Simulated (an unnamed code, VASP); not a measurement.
# One calculation of CuCl, two programs

INCAR

```
SYSTEM = CuCl
PREC = Accurate
ENCUT = 520
EDIFF = 1E-6
ISMEAR = 0
SIGMA = 0.1
LREAL = .FALSE.
LASPH = .TRUE.
NELM = 150
ALGO = Fast
ISIF = 2
LWAVE = .FALSE.
LCHARG = .FALSE.
ISPIN = 2
MAGMOM = 1 0
LORBIT = 11
LMAXMIX = 4
GGA = PE
NBANDS = 20
```

KPOINTS

```
regular mesh
0
G
  6 6 6
  0 0 0
```

File POSCAR:

```
CuCl
1.0
    1.9052976451      1.1000241083      3.0543332198
   -1.9052976451      1.1000241083      3.0543332198
    0.0000000000     -2.2000482165      3.0543332198
Cu Cl
1 1
Direct
    0.0113060300      0.0113060300      0.0113060300
    0.7556926400      0.7556926400      0.7556926400
```

Input for the unnamed code:

```yaml
crystal:
  lattice:
    - [1.9052976451, 1.1000241083, 3.0543332198]
    - [-1.9052976451, 1.1000241083, 3.0543332198]
    - [0.0, -2.2000482165, 3.0543332198]
  atoms:
    - { symbol: Cu, position: [0.01130603, 0.01130603, 0.01130603], spin: 1.0 }
    - { symbol: Cl, position: [0.75569264, 0.75569264, 0.75569264] }
basis:
  ecutwfc: 420
kpoints:
  mp_grid: { grid: [6, 6, 6] }
hamiltonian:
  xc: pbe
scf:
  occupations: { method: gaussian, width: 0.1 }
  lower_state_search: "off"
output:
  forces: true
  stress: true
  eigenvalues: true
  populations: true
magnetization:
  spin_polarized: true
```

The cell is a database's computed one.

Alike in both runs: task single point; functional PBE; k mesh 6 × 6 × 6; occupations gaussian, width 0.1 eV; collinear spin.

|  | VASP | unnamed code |
| --- | --- | --- |
| version | VASP 6.6.1 | unnamed code |
| potentials or method | VASP PAW PBE potentials, release 64 (Cu, Cl) | scalar-relativistic, plane waves, PAW |
| plane-wave cutoff (eV) | 520 | 420 |
| valence electrons in the cell | 18 | 26 |

```csv
,VASP,unnamed code,unnamed code less VASP
gap on the k mesh at the Fermi level (eV),0.59,0.58,-0.006
least direct gap on the mesh (eV),0.59,0.58,-0.006
pressure (GPa),2.1,2.0,-0.07
largest component of the traceless stress (GPa),0.15,0.17,+0.021
rms of the force components (eV/Å),0.011,0.011,-0.0002
net moment per atom (μB),0.00,0.00,0.000
```

Atom by atom the forces differ by 0.000 eV/Å (rms over components). The functional is the same, so the differences come from potentials, cutoffs and numerics. The two sets of potentials don't hold the same shells in valence. The unnamed code warned: «seeded_moment_not_kept».

PBE gaps usually lie below the measured ones, often by a third to a half.

Cost of the runs:

|  | unnamed code | VASP |
| --- | --- | --- |
| wall time | 16 s | not given |
| run on | 1 thread | 1 core |
| processor | not recorded | Intel Xeon Platinum 8259CL (Skylake/Cascade Lake) |
| launch command | `dft run input.yaml --threads 1 --pin off --max-ram 1331MiB --backend cpu --events-out ev --progress --plain --runs-dir out` | `mpirun -np 1 vasp_std > vasp.out` |

Each time is that of a single run on a shared host, so it is rough. A time includes anything else that the run computed. The unnamed code was a development build. These times show the scale of the cost.
